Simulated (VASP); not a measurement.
The system is SiTe2.

```
Te Si
1.0
     3.80047    0.00000    0.00000
    -1.90024    3.29130    0.00000
     0.00000    0.00000    7.07909
Te Si
2 1
Direct
  0.66667 0.33333 0.22659
  0.33333 0.66667 0.77341
  0.00000 0.00000 0.00000
```

The cell comes from a database or a generator and needn't be the stable form of this composition.

- Program: VASP 6.6.1
- Task: relaxation of cell and atoms
- Functional: PBEsol
- Potentials or basis: VASP PAW PBE potentials, release 64 (Te, Si)
- Cutoff: 600 eV
- k mesh: 8 × 8 × 4
- Occupations: fermi-dirac, width 0.05 eV
- Spin: no spin polarisation

At the start: pressure -1.4 GPa; volume 29.52 Å³/atom.

Q: Where does the relaxation end?

A: Over 16 steps the energy falls by 10.3 meV/atom and the volume is 27.31 Å³/atom (-7.5 %); space group P-3m1 (No. 164, to 0.05 Å).

Step by step:
| step | energy change (eV) | largest force (eV/Å) | pressure (GPa) | volume (Å³) |
| --- | --- | --- | --- | --- |
| 1 | 0.0000 | 0.1122 | -1.42 | 88.55 |
| 2 | -0.0197 | 0.2219 | 0.63 | 85.24 |
| 3 | -0.0203 | 0.2052 | 0.31 | 85.70 |
| 4 | -0.0228 | 0.0140 | -0.14 | 85.93 |
| 5 | -0.0229 | 0.0440 | -0.07 | 85.90 |
| 6 | -0.0234 | 0.0429 | -0.08 | 85.77 |
| 7 | -0.0248 | 0.0396 | -0.11 | 85.40 |
| 8 | -0.0273 | 0.0340 | -0.15 | 84.65 |
| 9 | -0.0302 | 0.0268 | -0.18 | 83.15 |
| 10 | -0.0304 | 0.0246 | -0.17 | 82.50 |
| 11 | -0.0308 | 0.0175 | 0.06 | 81.88 |
| 12 | -0.0308 | 0.0176 | 0.07 | 81.89 |
| 13 | -0.0309 | 0.0129 | -0.05 | 81.99 |
| 14 | -0.0309 | 0.0034 | -0.02 | 81.95 |
| 15 | -0.0309 | 0.0037 | -0.02 | 81.96 |
| 16 | -0.0309 | 0.0037 | 0.01 | 81.93 |

Final structure:
```cif
data_structure
_symmetry_space_group_name_H-M 'P 1'
_symmetry_Int_Tables_number 1
_cell_length_a 3.7392
_cell_length_b 3.7392
_cell_length_c 6.7661
_cell_angle_alpha 90.000
_cell_angle_beta 90.000
_cell_angle_gamma 120.000
_cell_volume 81.93
loop_
_atom_site_label
_atom_site_type_symbol
_atom_site_fract_x
_atom_site_fract_y
_atom_site_fract_z
_atom_site_occupancy
Te1 Te 0.66667 0.33333 0.24057 1
Te2 Te 0.33333 0.66667 0.75943 1
Si1 Si 0.00000 0.00000 0.00000 1
```

Caveat: the PAW data sets were made with another functional, which shifts forces and pressure a little; this functional lacks dispersion, which binds the layers, so the pressure and a relaxed spacing across them are unreliable.

The PBEsol cell relaxation behind this (3 atoms in its input) took 4.9 min (wall time) on one MPI rank of Intel Xeon Platinum 8259CL (Skylake/Cascade Lake). Command: `mpirun -np 1 vasp_std > vasp.out`. The host was shared, so the time is rough.
